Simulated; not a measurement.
# SrSi₂: a line through an energy map

One line of a two-coordinate grid on SrSi2 (I4_1/amd, No. 141; 6 atoms in the cell): c/a of the conventional cell at fixed volume is varied, at shift of Si3 along [0 0 1] = −0.05 Å.

Method: DFT PBE, scalar-relativistic, plane waves, PAW.

### 1 The system as given

It takes space group I4_1/amd (No. 141, tetragonal). The conventional cell has a = 4.463 Å, b = 4.463 Å, c = 13.832 Å, α = 90.00°, β = 90.00°, γ = 90.00°. Sr (site symmetry -4m2) has 12 Si at 3.20 to 3.37 Å as nearest neighbours. Si (site symmetry 2mm) has 3 Si at 2.34 to 2.50 Å and 6 Sr at 3.20 to 3.37 Å as nearest neighbours.

Structure file:

```
CELL_PARAMETERS angstrom
-2.23151 2.23151 6.91606
2.23151 -2.23151 6.91606
2.23151 2.23151 -6.91606
ATOMIC_POSITIONS crystal
Sr 0.00000 0.00000 0.00000
Sr 0.75000 0.25000 0.50000
Si 0.41545 0.41545 0.00000
Si 0.16545 0.66545 0.50000
Si 0.33455 0.83455 0.50000
Si 0.58455 0.58455 0.00000
```

It is the result of an earlier relaxation at this level (volume 22.96 Å³/atom; gap on the mesh: none (metal)).

### 2 What is varied

Atoms count from 1 in the order of the input.

The energy is mapped over a free internal coordinate and the cell.

First coordinate, shift of Si3 along [0 0 1], its symmetry partners moved as symmetry demands (measured in the relaxed cell): 7 values from −0.15 Å. Second coordinate, c/a of the conventional cell at fixed volume: 7 values from 2.696 to 3.502.

Nothing else is relaxed (all other coordinates fixed). Energies count from the relaxed crystal. Points are written as (first, second).

### 3 Grid point (−0.05 Å, 2.696)

input.yaml

```yaml
crystal:
  lattice:
    - [-2.3375302563, 2.3375302563, 6.3029165832]
    - [2.3375302563, -2.3375302563, 6.3029165832]
    - [2.3375302563, 2.3375302563, -6.3029165832]
  atoms:
    - { symbol: Sr, position: [0.0, 0.0, 0.0] }
    - { symbol: Sr, position: [0.75, 0.25, 0.5] }
    - { symbol: Si, position: [0.411833193, 0.411833193, 0.0] }
    - { symbol: Si, position: [0.161833193, 0.661833193, 0.5] }
    - { symbol: Si, position: [0.338166807, 0.838166807, 0.5] }
    - { symbol: Si, position: [0.588166807, 0.588166807, 0.0] }
basis:
  ecutwfc: 420
kpoints:
  mp_grid: { grid: [12, 12, 12] }
hamiltonian:
  xc: pbe
scf:
  occupations: { method: gaussian, width: 0.15 }
output:
  forces: true
  stress: true
  eigenvalues: true
```

Started as:

```
$ dft run input.yaml --threads 4 --pin off --max-ram 8192MiB --backend cpu --events-out ev --progress --plain --runs-dir out
```

Standard output, cut to the lines that bear on the results:

```text
Warning: RAYON_NUM_THREADS=4 ignored (pool sized by the plan → 4); use --threads N
[...]
Pseudopotentials: kind: paw
Pseudopotential: Sr, paw, valence charge 10, recommended cutoff 420 eV (normal), Sr.paw
Pseudopotential: Si, paw, valence charge 4, recommended cutoff 420 eV (normal), Si.paw
Functional definition: PBE
[...]
Crystal: 6 atoms, lattice volume = 137.758 Å³
Basis set: ecut = 420 eV, 2693 PW (Γ), FFT grids on a1+a3, a2+a3, a3, exchange–correlation on 64×64×96 points (8 copies of the dense FFT grid, shifted against one another)
Bands: 24, of which v1, the nominal top of the filled ones, is band 18 counted from 1 (17 counted from 0)
Symmetry: 16 space group operations
Space group: I41/amd (ITA 141), of the structure as read, at distance tolerance 5.2e-5 Å
k-points: 163 of 1728
[...]
SCF iter   1: F=—  HF=-9633.339200 eV  |F-HF|=—  |Δ(HF+E_count)|=         —  Δρ=1.91e-3  dr2=5.07e-3  ethr=1.77e-3  ⟨swp⟩=9.1  Hψ=25323  notcnv=0
[...]
SCF iter   6: F=-9633.339177 eV  HF=-9633.339177 eV  |F-HF|=2.87e-10  |Δ(HF+E_count)|=   1.22e-7  Δρ=2.80e-6  dr2=9.86e-9  ethr=2.78e-10  ⟨swp⟩=10.2  Hψ=21655  notcnv=0
[...]
SCF converged after 6 iterations
Free energy (F): -9633.339177 eV
[...]
E sigma→0 (E₀):  -9633.324623 eV
Entropy (-TS):   -0.029108 eV (-4.851 meV/atom)
Fermi energy:    8.043977 eV
[...]
--- Forces (eV/Å), atoms counted from 1 ---
  atom   1  Sr    -0.00000000    -0.00000000    -0.00000000
  atom   2  Sr     0.00000000    -0.00000000     0.00000000
  atom   3  Si    -0.00000000    -0.00000000    -0.68875168
  atom   4  Si    -0.00000000     0.00000000    -0.68875168
  atom   5  Si     0.00000000     0.00000000     0.68875168
  atom   6  Si     0.00000000     0.00000000     0.68875168
[...]
--- Stress (GPa, compression-positive) ---
       -1.911671      -0.000000      -0.000000
       -0.000000      -1.911671       0.000000
       -0.000000       0.000000      13.184805
  P = ⅓ Tr σ = 3.1205 GPa (31.205 kbar)
--- Band table (eV; the first three rows and the last of 163) ---
  k-point 0: bands = ["-26.8789", "-26.8468", "-9.1679", "-8.9679", "-8.9679", "-8.9334", "-8.9334", "-8.8133", "-2.7675", "0.2382", "0.4504", "4.7214", "4.7214", "5.5960", "6.0947", "6.0947", "6.7286", "6.9019", "8.8220", "9.9798", "10.3547", "10.7455", "10.7455", "10.9227"]
[...]
```

Run time: 17 s. Hardware: 4 threads of Arm Neoverse N1, shared host; peak memory 0.68 GiB.

On the map this point reads 94 meV/atom.

### 4 The run at (−0.05 Å, 2.831)

Changes to input.yaml since step 3:

```diff
@@ -2,5 +2,5 @@
   lattice:
-    - [-2.3375302563, 2.3375302563, 6.3029165832]
-    - [2.3375302563, -2.3375302563, 6.3029165832]
-    - [2.3375302563, 2.3375302563, -6.3029165832]
+    - [-2.2999623786, 2.2999623786, 6.5105035052]
+    - [2.2999623786, -2.2999623786, 6.5105035052]
+    - [2.2999623786, 2.2999623786, -6.5105035052]
   atoms:
```

Started as:

```
$ dft run input.yaml --threads 4 --pin off --max-ram 8192MiB --backend cpu --events-out ev --progress --plain --runs-dir out
```

Standard output, cut to the lines that bear on the results:

```text
Warning: RAYON_NUM_THREADS=4 ignored (pool sized by the plan → 4); use --threads N
[...]
[... 4 set-up lines as earlier in the session ...]
[...]
Crystal: 6 atoms, lattice volume = 137.758 Å³
Basis set: ecut = 420 eV, 2693 PW (Γ), FFT grids on a1+a3, a2+a3, a3, exchange–correlation on 64×64×100 points (8 copies of the dense FFT grid, shifted against one another)
Bands: 24, of which v1, the nominal top of the filled ones, is band 18 counted from 1 (17 counted from 0)
[... 2 set-up lines as earlier in the session ...]
k-points: 163 of 1728
[...]
Free energy (F): -9633.667598 eV
[...]
E sigma→0 (E₀):  -9633.655656 eV
Entropy (-TS):   -0.023882 eV (-3.980 meV/atom)
Fermi energy:    8.058486 eV
[...]
--- Forces (eV/Å), atoms counted from 1 ---
  atom   1  Sr    -0.00000000    -0.00000000     0.00000000
  atom   2  Sr     0.00000000     0.00000000     0.00000000
  atom   3  Si     0.00000000    -0.00000000     0.02554869
  atom   4  Si     0.00000000     0.00000000     0.02554869
  atom   5  Si     0.00000000     0.00000000    -0.02554869
  atom   6  Si     0.00000000    -0.00000000    -0.02554869
[...]
--- Stress (GPa, compression-positive) ---
       -1.236283       0.000000      -0.000000
        0.000000      -1.236283       0.000000
       -0.000000      -0.000000       7.322352
  P = ⅓ Tr σ = 1.6166 GPa (16.166 kbar)
--- Band table (eV; the first three rows and the last of 163) ---
  k-point 0: bands = ["-26.8321", "-26.8055", "-9.1111", "-8.9172", "-8.9172", "-8.8920", "-8.8920", "-8.7779", "-2.7335", "-0.0039", "0.5655", "4.7568", "4.7568", "5.7093", "6.1608", "6.1608", "6.6827", "6.9963", "8.7785", "9.9448", "10.2873", "10.5570", "10.7822", "10.7822"]
[...]
```

It took 17 s on 4 threads of Arm Neoverse N1, shared host; peak memory 0.68 GiB.

On the map this point reads 39 meV/atom.

### 5 Grid point (−0.05 Å, 2.965)

Changes to input.yaml since step 4:

```diff
@@ -2,5 +2,5 @@
   lattice:
-    - [-2.2999623786, 2.2999623786, 6.5105035052]
-    - [2.2999623786, -2.2999623786, 6.5105035052]
-    - [2.2999623786, 2.2999623786, -6.5105035052]
+    - [-2.2646987891, 2.2646987891, 6.7148319098]
+    - [2.2646987891, -2.2646987891, 6.7148319098]
+    - [2.2646987891, 2.2646987891, -6.7148319098]
   atoms:
```

Started as:

```
$ dft run input.yaml --threads 4 --pin off --max-ram 8192MiB --backend cpu --events-out ev --progress --plain --runs-dir out
```

Standard output, cut to the lines that bear on the results:

```text
Warning: RAYON_NUM_THREADS=4 ignored (pool sized by the plan → 4); use --threads N
[...]
[... 4 set-up lines as earlier in the session ...]
[...]
Crystal: 6 atoms, lattice volume = 137.758 Å³
Basis set: ecut = 420 eV, 2727 PW (Γ), FFT grids on a1+a3, a2+a3, a3, exchange–correlation on 64×64×100 points (8 copies of the dense FFT grid, shifted against one another)
Bands: 24, of which v1, the nominal top of the filled ones, is band 18 counted from 1 (17 counted from 0)
[... 2 set-up lines as earlier in the session ...]
k-points: 163 of 1728
[...]
Free energy (F): -9633.817092 eV
[...]
E sigma→0 (E₀):  -9633.807125 eV
Entropy (-TS):   -0.019935 eV (-3.323 meV/atom)
Fermi energy:    8.082848 eV
[...]
--- Forces (eV/Å), atoms counted from 1 ---
  atom   1  Sr     0.00000000     0.00000000     0.00000000
  atom   2  Sr     0.00000000    -0.00000000     0.00000000
  atom   3  Si     0.00000000     0.00000000     0.49832822
  atom   4  Si     0.00000000    -0.00000000     0.49832822
  atom   5  Si     0.00000000    -0.00000000    -0.49832822
  atom   6  Si     0.00000000    -0.00000000    -0.49832822
[...]
--- Stress (GPa, compression-positive) ---
       -0.384434      -0.000000      -0.000000
       -0.000000      -0.384434       0.000000
        0.000000       0.000000       2.381280
  P = ⅓ Tr σ = 0.5375 GPa (5.375 kbar)
--- Band table (eV; the first three rows and the last of 163) ---
  k-point 0: bands = ["-26.7933", "-26.7711", "-9.0634", "-8.8741", "-8.8741", "-8.8559", "-8.8559", "-8.7520", "-2.7058", "-0.2240", "0.6681", "4.7945", "4.7945", "5.8179", "6.2283", "6.2283", "6.6032", "7.0973", "8.7487", "9.7022", "9.9375", "10.7572", "10.8097", "10.8097"]
[...]
```

Run time: 16 s. Hardware: 4 threads of Arm Neoverse N1, shared host; peak memory 0.69 GiB.

That is 14 meV/atom from the zero.

### 6 Point (−0.05 Å, 3.099)

Changes to input.yaml since step 5:

```diff
@@ -2,5 +2,5 @@
   lattice:
-    - [-2.2646987891, 2.2646987891, 6.7148319098]
-    - [2.2646987891, -2.2646987891, 6.7148319098]
-    - [2.2646987891, 2.2646987891, -6.7148319098]
+    - [-2.2315083567, 2.2315083567, 6.9160640439]
+    - [2.2315083567, -2.2315083567, 6.9160640439]
+    - [2.2315083567, 2.2315083567, -6.9160640439]
   atoms:
```

Started as:

```
$ dft run input.yaml --threads 4 --pin off --max-ram 8192MiB --backend cpu --events-out ev --progress --plain --runs-dir out
```

Standard output, cut to the lines that bear on the results:

```text
[...]
SCF converged after 6 iterations
Free energy (F): -9633.821424 eV
[...]
E sigma→0 (E₀):  -9633.812493 eV
Entropy (-TS):   -0.017863 eV (-2.977 meV/atom)
Fermi energy:    8.118609 eV
[...]
--- Forces (eV/Å), atoms counted from 1 ---
  atom   1  Sr     0.00000000     0.00000000     0.00000000
  atom   2  Sr     0.00000000     0.00000000     0.00000000
  atom   3  Si    -0.00000000    -0.00000000     0.77967634
  atom   4  Si     0.00000000     0.00000000     0.77967634
  atom   5  Si    -0.00000000    -0.00000000    -0.77967634
  atom   6  Si    -0.00000000     0.00000000    -0.77967634
[...]
--- Stress (GPa, compression-positive) ---
        0.643611       0.000000       0.000000
        0.000000       0.643611       0.000000
        0.000000       0.000000      -1.703973
  P = ⅓ Tr σ = -0.1389 GPa (-1.389 kbar)
--- Band table (eV; the first three rows and the last of 163) ---
  k-point 0: bands = ["-26.7620", "-26.7438", "-9.0246", "-8.8382", "-8.8382", "-8.8253", "-8.8253", "-8.7348", "-2.6818", "-0.4211", "0.7597", "4.8380", "4.8380", "5.9186", "6.2984", "6.2984", "6.4986", "7.2069", "8.7296", "9.1761", "9.9518", "10.8323", "10.8323", "10.9551"]
[...]
```

Wall time 17 s (4 threads of Arm Neoverse N1, shared host); peak memory 0.69 GiB.

Energy on the map's scale: 14 meV/atom.

### 7 Point (−0.05 Å, 3.234)

Changes to input.yaml since step 6:

```diff
@@ -2,5 +2,5 @@
   lattice:
-    - [-2.2315083567, 2.2315083567, 6.9160640439]
-    - [2.2315083567, -2.2315083567, 6.9160640439]
-    - [2.2315083567, 2.2315083567, -6.9160640439]
+    - [-2.2001717381, 2.2001717381, 7.1144753323]
+    - [2.2001717381, -2.2001717381, 7.1144753323]
+    - [2.2001717381, 2.2001717381, -7.1144753323]
   atoms:
```

Started as:

```
$ dft run input.yaml --threads 4 --pin off --max-ram 8192MiB --backend cpu --events-out ev --progress --plain --runs-dir out
```

Standard output, cut to the lines that bear on the results:

```text
Warning: RAYON_NUM_THREADS=4 ignored (pool sized by the plan → 4); use --threads N
[...]
[... 4 set-up lines as earlier in the session ...]
[...]
Crystal: 6 atoms, lattice volume = 137.758 Å³
Basis set: ecut = 420 eV, 2735 PW (Γ), FFT grids on a1+a3, a2+a3, a3, exchange–correlation on 60×60×108 points (8 copies of the dense FFT grid, shifted against one another)
Bands: 24, of which v1, the nominal top of the filled ones, is band 18 counted from 1 (17 counted from 0)
[... 2 set-up lines as earlier in the session ...]
k-points: 163 of 1728
[...]
Free energy (F): -9633.711317 eV
[...]
E sigma→0 (E₀):  -9633.701172 eV
Entropy (-TS):   -0.020290 eV (-3.382 meV/atom)
Fermi energy:    8.163898 eV
[...]
--- Forces (eV/Å), atoms counted from 1 ---
  atom   1  Sr    -0.00000000     0.00000000     0.00000000
  atom   2  Sr    -0.00000000    -0.00000000     0.00000000
  atom   3  Si     0.00000000     0.00000000     0.91813879
  atom   4  Si     0.00000000     0.00000000     0.91813879
  atom   5  Si     0.00000000     0.00000000    -0.91813879
  atom   6  Si     0.00000000     0.00000000    -0.91813879
[...]
--- Stress (GPa, compression-positive) ---
        1.734727      -0.000000       0.000000
       -0.000000       1.734727       0.000000
        0.000000       0.000000      -4.758999
  P = ⅓ Tr σ = -0.4298 GPa (-4.298 kbar)
--- Band table (eV; the first three rows and the last of 163) ---
  k-point 0: bands = ["-26.7393", "-26.7243", "-8.9953", "-8.8105", "-8.8105", "-8.8014", "-8.8014", "-8.7265", "-2.6592", "-0.5967", "0.8451", "4.8898", "4.8898", "6.0047", "6.3718", "6.3718", "6.3798", "7.3239", "8.7154", "8.7185", "9.9816", "10.8550", "10.8550", "11.1508"]
[...]
```

Wall time 16 s (4 threads of Arm Neoverse N1, shared host); peak memory 0.69 GiB.

On the map this point reads 32 meV/atom.

### 8 Point (−0.05 Å, 3.368)

Changes to input.yaml since step 7:

```diff
@@ -2,5 +2,5 @@
   lattice:
-    - [-2.2001717381, 2.2001717381, 7.1144753323]
-    - [2.2001717381, -2.2001717381, 7.1144753323]
-    - [2.2001717381, 2.2001717381, -7.1144753323]
+    - [-2.1705291254, 2.1705291254, 7.3101250414]
+    - [2.1705291254, -2.1705291254, 7.3101250414]
+    - [2.1705291254, 2.1705291254, -7.3101250414]
   atoms:
```

Started as:

```
$ dft run input.yaml --threads 4 --pin off --max-ram 8192MiB --backend cpu --events-out ev --progress --plain --runs-dir out
```

Standard output, cut to the lines that bear on the results:

```text
[...]
SCF converged after 6 iterations
Free energy (F): -9633.532769 eV
[...]
E sigma→0 (E₀):  -9633.518617 eV
Entropy (-TS):   -0.028304 eV (-4.717 meV/atom)
Fermi energy:    8.184196 eV
[...]
--- Forces (eV/Å), atoms counted from 1 ---
  atom   1  Sr    -0.00000000     0.00000000     0.00000000
  atom   2  Sr     0.00000000    -0.00000000     0.00000000
  atom   3  Si     0.00000000     0.00000000     0.93757238
  atom   4  Si     0.00000000     0.00000000     0.93757238
  atom   5  Si     0.00000000     0.00000000    -0.93757238
  atom   6  Si     0.00000000     0.00000000    -0.93757238
[...]
--- Stress (GPa, compression-positive) ---
        2.390069       0.000000       0.000000
        0.000000       2.390069       0.000000
        0.000000       0.000000      -5.829932
  P = ⅓ Tr σ = -0.3499 GPa (-3.499 kbar)
--- Band table (eV; the first three rows and the last of 163) ---
  k-point 0: bands = ["-26.7263", "-26.7139", "-8.9766", "-8.7922", "-8.7922", "-8.7859", "-8.7859", "-8.7278", "-2.6350", "-0.7531", "0.9344", "4.9517", "4.9517", "6.0663", "6.2613", "6.4478", "6.4478", "7.4437", "8.3302", "8.7128", "10.0188", "10.8831", "10.8831", "11.1435"]
[...]
```

Run time: 17 s. Hardware: 4 threads of Arm Neoverse N1, shared host; peak memory 0.68 GiB.

Energy on the map's scale: 62 meV/atom.

### 9 Changing settings: ecutwfc 18.4 Ry, ecutrho_ratio 8

Changes to input.yaml since step 8:

```diff
@@ -13,3 +13,4 @@
 basis:
-  ecutwfc: 420
+  ecutwfc: "18.4 Ry"
+  ecutrho_ratio: 8
 kpoints:
@@ -22,3 +23,3 @@
   forces: true
+  eigenvalues: true
   stress: true
-  eigenvalues: true
```

Started as:

```
$ dft run input.yaml --threads 4 --pin off --max-ram 8192MiB --backend cpu --events-out ev --progress --plain --runs-dir out
```

Standard output, cut to the lines that bear on the results:

```text
Warning: basis.ecutwfc = 250.34475346308957 eV is below the records' recommended 420 eV, and the density's cutoff is lower with it unless basis.ecutrho_ratio is high enough to keep the records' density cutoff: compare with a run at a higher cutoff
Warning: RAYON_NUM_THREADS=4 ignored (pool sized by the plan → 4); use --threads N
[...]
[... 4 set-up lines as earlier in the session ...]
[...]
Crystal: 6 atoms, lattice volume = 137.758 Å³
Basis set: ecut = 250.34475346308957 eV, 1231 PW (Γ), FFT grids on a1+a3, a2+a3, a3, exchange–correlation on 64×64×120 points (8 copies of the dense FFT grid, shifted against one another)
Bands: 24, of which v1, the nominal top of the filled ones, is band 18 counted from 1 (17 counted from 0)
[... 2 set-up lines as earlier in the session ...]
[...]
SCF converged after 6 iterations
Free energy (F): -9633.246028 eV
[...]
E sigma→0 (E₀):  -9633.231886 eV
Entropy (-TS):   -0.028284 eV (-4.714 meV/atom)
Fermi energy:    8.197299 eV
[...]
--- Forces (eV/Å), atoms counted from 1 ---
  atom   1  Sr     0.00000000     0.00000000     0.00000000
  atom   2  Sr     0.00000000     0.00000000     0.00000000
  atom   3  Si     0.00000000     0.00000000     0.94275536
  atom   4  Si     0.00000000    -0.00000000     0.94275536
  atom   5  Si     0.00000000     0.00000000    -0.94275536
  atom   6  Si    -0.00000000     0.00000000    -0.94275536
[...]
--- Stress (GPa, compression-positive) ---
        2.495311       0.000000       0.000000
        0.000000       2.495311       0.000000
        0.000000       0.000000      -5.698629
  P = ⅓ Tr σ = -0.2360 GPa (-2.360 kbar)
--- Band table (eV; the first three rows and the last of 163) ---
  k-point 0: bands = ["-26.7435", "-26.7304", "-8.9840", "-8.8010", "-8.8010", "-8.7953", "-8.7953", "-8.7375", "-2.6362", "-0.7534", "0.9395", "4.9673", "4.9673", "6.0690", "6.2791", "6.4634", "6.4634", "7.4514", "8.3432", "8.7233", "10.0255", "10.9058", "10.9058", "11.1657"]
[...]
```

It took 7 s on 4 threads of Arm Neoverse N1, shared host; peak memory 0.5 GiB.

```
    run     ending   energy change  pressure (GPa)  gap (eV)  force (eV/Å)  cycles  time
 step 8  converged               0            -0.3      0.00          0.94       6  17 s
variant  converged  +47.8 meV/atom            -0.2      0.00          0.94       6   7 s
```

Changing the cutoff and numerical grids moves the energy by +47.8 meV/atom. The log warns that the cutoff is under what these potentials recommend, so the shift holds truncation error. Cost: the same number of cycles, 7 s against 17 s. The variant is not converged in its settings.

### 10 The run at (−0.05 Å, 3.502)

Changes to input.yaml since step 8:

```diff
@@ -2,5 +2,5 @@
   lattice:
-    - [-2.1705291254, 2.1705291254, 7.3101250414]
-    - [2.1705291254, -2.1705291254, 7.3101250414]
-    - [2.1705291254, 2.1705291254, -7.3101250414]
+    - [-2.1424220651, 2.1424220651, 7.5031905565]
+    - [2.1424220651, -2.1424220651, 7.5031905565]
+    - [2.1424220651, 2.1424220651, -7.5031905565]
   atoms:
```

Started as:

```
$ dft run input.yaml --threads 4 --pin off --max-ram 8192MiB --backend cpu --events-out ev --progress --plain --runs-dir out
```

Standard output, cut to the lines that bear on the results:

```text
[...]
SCF converged after 6 iterations
Free energy (F): -9633.363128 eV
[...]
E sigma→0 (E₀):  -9633.347397 eV
Entropy (-TS):   -0.031462 eV (-5.244 meV/atom)
Fermi energy:    8.144340 eV
[...]
--- Forces (eV/Å), atoms counted from 1 ---
  atom   1  Sr     0.00000000    -0.00000000     0.00000000
  atom   2  Sr    -0.00000000    -0.00000000     0.00000000
  atom   3  Si     0.00000000     0.00000000     0.84914574
  atom   4  Si     0.00000000     0.00000000     0.84914574
  atom   5  Si     0.00000000     0.00000000    -0.84914574
  atom   6  Si     0.00000000     0.00000000    -0.84914574
[...]
--- Stress (GPa, compression-positive) ---
        2.084324       0.000000       0.000000
        0.000000       2.084324       0.000000
        0.000000       0.000000      -4.641306
  P = ⅓ Tr σ = -0.1576 GPa (-1.576 kbar)
--- Band table (eV; the first three rows and the last of 163) ---
  k-point 0: bands = ["-26.7199", "-26.7097", "-8.9650", "-8.7801", "-8.7801", "-8.7758", "-8.7758", "-8.7350", "-2.6109", "-0.8946", "1.0297", "5.0223", "5.0223", "6.0899", "6.1495", "6.5233", "6.5233", "7.5627", "8.0288", "8.7112", "10.0578", "10.9159", "10.9159", "11.1387"]
[...]
```

It took 17 s on 4 threads of Arm Neoverse N1, shared host; peak memory 0.69 GiB.

That is 90 meV/atom from the zero.

### 11 Results

```
c/a of the conventional cell at fixed volume  step  energy (meV/atom)  slope (meV/atom per unit)  pressure (GPa)  largest force on an atom (eV/Å)
                                       2.696     3                 94                       −535            3.12                             0.69
                                       2.831     4                 39                       −289            1.62                             0.03
                                       2.965     5                 14                        −89            0.54                             0.50
                                       3.099     6                 14                         72           −0.14                             0.78
                                       3.234     7                 32                        192           −0.43                             0.92
                                       3.368     8                 62                        233           −0.35                             0.94
                                       3.502    10                 90                        183           −0.16                             0.85
```

Energies count from the relaxed crystal. Slopes come from the forces and the stress, not from differences of energies.

```
                                                               run         outcome
step 9, run with ecutwfc 18.4 Ry, ecutrho_ratio 8 (against step 8)  +47.8 meV/atom
```

What this shows: The lowest point of the line is at 3.099, 14 meV/atom from the zero. A fit to energies and slopes at the lowest point and its two neighbours puts the minimum at 3.0355, with a curvature of about 1200 meV/atom per (unit)². The highest point, at 2.696, lies 80 meV/atom above the lowest. This is one cut through a surface in two coordinates; the map's lowest point lies off it.
